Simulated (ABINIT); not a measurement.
# AlAs (F-43m) in ABINIT: notebook, part 2 of 2

ABINIT 10.8.3 (patched build).

## Step 4: Single point, PBEsol

run.abi reads:

```
# Pseudopotentials
pp_dirpath "./"
pseudos "As.GGA_PBE-JTH.xml, Al.GGA_PBE-JTH.xml"

# Structure
acell 3*1.0
rprim
     0.0000000000     5.3486808231     5.3486808231
     5.3486808231     0.0000000000     5.3486808231
     5.3486808231     5.3486808231     0.0000000000
ntypat 2
znucl 33 13
natom 2
typat 1 2
xred
     0.7500000000     0.7500000000     0.7500000000
     0.0000000000     0.0000000000     0.0000000000

# Plane-wave basis
ecut 544.227725 eV
pawecutdg 40.0

# k points
kptopt 1
ngkpt 5 5 5
nshiftk 1
shiftk 0.0 0.0 0.0

# Exchange and correlation
ixc -116133

# Bands and occupations
nband 13
occopt 3
tsmear 0.05 eV

# SCF cycle
nstep 100
tolvrs 1.0e-9

# Output
iomode 3
prtwf 0
prtden 0
prteig 0
prtebands 0
enunit 1
```

Potentials or basis: JTH PAW PBE v2.0.

The run is started by

```
abinit run.abi > log 2>&1
```

run.abo:

```text
.Version 10.8.3 of ABINIT
 Symmetries : space group F-4 3 m (#216); Bravais cF (face-center cubic)
================================================================================
 Values of the parameters that define the memory need of the present run
     intxc =       0    ionmov =       0      iscf =      17    lmnmax =      18
     lnmax =       6     mgfft =      32  mpssoang =       3    mqgrid =    3001
     natom =       2  nloc_mem =       2    nspden =       1   nspinor =       1
    nsppol =       1      nsym =      24    n1xccc =       1    ntypat =       2
    occopt =       3   xclevel =       2
       mpw =        1326          nfft =       32768          nkpt =          10
 PAW method is used; the additional fine FFT grid is defined by:
   mgfftf=        45    nfftf =     91125
================================================================================
================================================================================

--------------------------------------------------------------------------------
------------- Echo of variables that govern the present computation ------------
--------------------------------------------------------------------------------
 -outvars: echo values of preprocessed input variables --------
            acell      1.0000000000E+00  1.0000000000E+00  1.0000000000E+00 Bohr
              amu      7.49215900E+01  2.69815390E+01
             ecut      2.00000000E+01 Hartree
           enunit           1
              ixc     -116133
         kptrlatt        5    0    0      0    5    0      0    0    5
          kptrlen      3.78208848E+01
            natom           2
            nband          13
            ngfft          32      32      32
          ngfftdg          45      45      45
             nkpt          10
            nstep         100
             nsym          24
           ntypat           2
           occopt           3
        pawecutdg      4.00000000E+01 Hartree
         pawxcdev           0
           prtden           0
        prtebands           0
           prteig           0
            prtwf           0
            rprim      0.0000000000E+00  5.3486808231E+00  5.3486808231E+00
                       5.3486808231E+00  0.0000000000E+00  5.3486808231E+00
                       5.3486808231E+00  5.3486808231E+00  0.0000000000E+00
          spgroup         216
           tolvrs      1.00000000E-09
           tsmear      1.83746611E-03 Hartree
            typat      1  2
[... 148 lines left out ...]
 length scales=  1.000000000000  1.000000000000  1.000000000000 bohr
              =  0.529177210544  0.529177210544  0.529177210544 angstroms
 Fermi (or HOMO) energy (eV) =   5.30414   Average Vxc (eV)=  -8.97937
 Eigenvalues (   eV  ) for nkpt=  10  k points:
 kpt#   1, nband= 13, wtk=  0.00800, kpt=  0.0000  0.0000  0.0000 (reduced coord)
 -29.78193  -29.78193  -29.78193  -29.77249  -29.77249   -7.34438    4.55557    4.55557
   4.55557    6.50292    8.80840    8.80840    8.80840
 prteigrs : prtvol=0 or 1, do not print more k-points.

--- !EnergyTerms
iteration_state     : {dtset: 1, }
comment             : Components of total free energy in Hartree
kinetic             :  4.79139519762645E+00
hartree             :  4.03017081024506E+01
xc                  : -3.19415233715325E+00
Ewald energy        : -5.35193630221850E+01
psp_core            :  1.16356958962561E+00
local_psp           : -1.04372688382822E+02
PAW spherical_terms : -1.14902854514208E+00
internal            : -1.15978559397599E+02
'-kT*entropy'       : -9.11306584822074E-10
total_energy        : -1.15978559398511E+02
total_energy_eV     : -3.15593737604532E+03
...

--- !EnergyTermsDC
iteration_state     : {dtset: 1, }
comment             : '"Double-counting" decomposition of free energy'
band_energy         : -1.09813605022623E+01
Ewald energy        : -5.35193630221850E+01
psp_core            :  1.16356958962561E+00
xc_dc               : -3.96341809032903E+01
PAW spherical_terms : -1.30072246653793E+01
internal            : -1.15978559503491E+02
'-kT*entropy'       : -9.11306584822074E-10
total_energy_dc     : -1.15978559504403E+02
total_energy_dc_eV  : -3.15593737892679E+03
...

--- !EnergyTermsWithPAWCore
iteration_state     : {dtset: 1, }
comment             : 'Components of total free energy, including PAW core contributions'
Total energy        : -2.50177235510332E+03
Total energy DC     : -2.50177235520921E+03
Total energy (eV)   : -6.80766938542339E+04
Total energy DC (eV): -6.80766938571154E+04
...

 Cartesian components of stress tensor (hartree/bohr^3)
  sigma(1 1)= -2.52330591E-05  sigma(3 2)=  0.00000000E+00
  sigma(2 2)= -2.52330591E-05  sigma(3 1)=  0.00000000E+00
  sigma(3 3)= -2.52330591E-05  sigma(2 1)=  0.00000000E+00

-Cartesian components of stress tensor (GPa)         [Pressure=  7.4238E-01 GPa]
- sigma(1 1)= -7.42382229E-01  sigma(3 2)=  0.00000000E+00
- sigma(2 2)= -7.42382229E-01  sigma(3 1)=  0.00000000E+00
- sigma(3 3)= -7.42382229E-01  sigma(2 1)=  0.00000000E+00

== END DATASET(S) ==============================================================
================================================================================

 -outvars: echo values of variables after computation  --------
            acell      1.0000000000E+00  1.0000000000E+00  1.0000000000E+00 Bohr
           etotal     -1.1597855950E+02
            fcart      2.3597920498E-30 -7.8659734995E-31 -7.8659734995E-31
                      -2.3597920498E-30  7.8659734995E-31  7.8659734995E-31
            rprim      0.0000000000E+00  5.3486808231E+00  5.3486808231E+00
                       5.3486808231E+00  0.0000000000E+00  5.3486808231E+00
                       5.3486808231E+00  5.3486808231E+00  0.0000000000E+00
           strten     -2.5233059078E-05 -2.5233059078E-05 -2.5233059078E-05
                       0.0000000000E+00  0.0000000000E+00  0.0000000000E+00
           xangst      4.2455999971E+00  4.2455999971E+00  4.2455999971E+00
                       0.0000000000E+00  0.0000000000E+00  0.0000000000E+00
             xred      7.5000000000E-01  7.5000000000E-01  7.5000000000E-01
                       0.0000000000E+00  0.0000000000E+00  0.0000000000E+00
 Calculation completed.
```

What came out:

| Property | Result |
| --- | --- |
| Free energy | -3155.9374 eV |
| Pressure | 0.7 GPa |
| Band gap on the k mesh | 1.53 eV, indirect (least direct gap 1.95 eV) |
| Valence electrons inside the program's atomic spheres | As 12.77; Al 0.74 |

Caveat: the PAW data sets were made with another functional, which shifts forces and pressure a little; an odd mesh through Γ misses points on the zone boundary, where band edges often lie.

## Step 5: Single point, PBE

run.abi reads:

```
pp_dirpath "./"
pseudos "As.GGA_PBE-JTH.xml, Al.GGA_PBE-JTH.xml"

acell 3*1.0 Angstrom
rprim
     0.0000000000     2.8304000000     2.8304000000
     2.8304000000     0.0000000000     2.8304000000
     2.8304000000     2.8304000000     0.0000000000
ntypat 2
znucl 33 13
natom 2
typat 1 2
xred
     0.7500000000     0.7500000000     0.7500000000
     0.0000000000     0.0000000000     0.0000000000

ecut 20.0
pawecutdg 40.0

kptopt 1
ngkpt 5 5 5
nshiftk 1
shiftk 0.0 0.0 0.0

ixc 11

nband 13
occopt 3
tsmear 0.00183747

nstep 100
tolvrs 1.0e-9

iomode 3
prtwf 0
prteig 0
prtebands 0
enunit 1
prtvol 2
prtden 1
prtvha 1
prtvclmb 1
prtpot 1
```

Potentials or basis: JTH PAW PBE v2.0.

The run is started by

```
abinit run.abi > log 2>&1
```

run.abo:

```text
.Version 10.8.3 of ABINIT
 Symmetries : space group F-4 3 m (#216); Bravais cF (face-center cubic)
================================================================================
 Values of the parameters that define the memory need of the present run
     intxc =       0    ionmov =       0      iscf =      17    lmnmax =      18
     lnmax =       6     mgfft =      32  mpssoang =       3    mqgrid =    3001
     natom =       2  nloc_mem =       2    nspden =       1   nspinor =       1
    nsppol =       1      nsym =      24    n1xccc =       1    ntypat =       2
    occopt =       3   xclevel =       2
       mpw =        1326          nfft =       32768          nkpt =          10
 PAW method is used; the additional fine FFT grid is defined by:
   mgfftf=        45    nfftf =     91125
================================================================================
================================================================================

--------------------------------------------------------------------------------
[... 303 lines left out ...]
- sigma(1 1)= -2.65249724E+00  sigma(3 2)=  0.00000000E+00
- sigma(2 2)= -2.65249724E+00  sigma(3 1)=  0.00000000E+00
- sigma(3 3)= -2.65249724E+00  sigma(2 1)=  0.00000000E+00

== END DATASET(S) ==============================================================
================================================================================

 -outvars: echo values of variables after computation  --------
            acell      1.8897261259E+00  1.8897261259E+00  1.8897261259E+00 Bohr
           etotal     -1.1600893237E+02
            fcart     -3.9329867471E-31  5.8994801206E-31  3.9329867471E-31
                       3.9329867471E-31 -5.8994801206E-31 -3.9329867471E-31
            rprim      0.0000000000E+00  2.8304000000E+00  2.8304000000E+00
                       2.8304000000E+00  0.0000000000E+00  2.8304000000E+00
                       2.8304000000E+00  2.8304000000E+00  0.0000000000E+00
           strten     -9.0156548668E-05 -9.0156548668E-05 -9.0156548668E-05
                       0.0000000000E+00  0.0000000000E+00  0.0000000000E+00
           xangst      4.2456000000E+00  4.2456000000E+00  4.2456000000E+00
                       0.0000000000E+00  0.0000000000E+00  0.0000000000E+00
             xred      7.5000000000E-01  7.5000000000E-01  7.5000000000E-01
                       0.0000000000E+00  0.0000000000E+00  0.0000000000E+00
 Calculation completed.
```

Results:

```yaml
Free_energy: -3156.7639 eV
Pressure: 2.7 GPa
Band_gap_on_the_k_mesh: 1.64 eV, indirect (least direct gap 2.04 eV)
Valence_electrons_inside_the_program's_atomic_spheres: As 12.77; Al 0.74
```

Caveat: an odd mesh through Γ misses points on the zone boundary, where band edges often lie.

## Step 6: For comparison

An earlier run on the cell as given: functional PBE; potentials or basis JTH PAW PBE v2.0; cutoff 408 eV; k mesh 8 × 8 × 8; occupations fermi-dirac, width 0.05 eV; no spin polarisation.

* Pressure: 2.5 GPa
* Band gap on the k mesh: 1.44 eV, indirect (least direct gap 2.04 eV)
* Valence electrons inside the program's atomic spheres: As 12.77; Al 0.75

## Step 7: The runs side by side

| level | k mesh | cutoff (eV) | fine-grid cutoff | gap on the mesh (eV) | pressure (GPa) |
| --- | --- | --- | --- | --- | --- |
| r2SCAN | 5 × 5 × 5 | 653 | 1251.72 eV | 2.01 | 0.6 |
| PBE | 6 × 6 × 6 | 544 | 1088.46 eV | 1.44 | 2.6 |
| PBEsol | 5 × 5 × 5 | 544 | 1088.46 eV | 1.53 | 0.7 |
| PBE | 5 × 5 × 5 | 544 | 1088.46 eV | 1.64 | 2.7 |
| PBE | 8 × 8 × 8 | 408 | 816.342 eV | 1.44 | 2.5 |

Alike in all rows: task single point; potentials or basis JTH PAW PBE v2.0; no spin polarisation; cell as given; smearing fermi-dirac 0.05 eV.

On the cell as given the gap runs from 1.44 eV (PBE) to 2.01 eV (r2SCAN); the meshes differ, which moves gaps too. The pressure there spans 0.6 GPa (r2SCAN) to 2.7 GPa (PBE); a positive pressure means that this level wants a larger cell, a negative one a smaller.

Caveats: an odd mesh through Γ misses points on the zone boundary, where band edges often lie (some runs); the PAW data sets were made with another functional, which shifts forces and pressure a little (some runs); totals of a meta-GGA on PAW files have another zero than those of a GGA (some runs).

Total energies depend on the potentials used, so only differences within one code and one set of settings carry meaning.
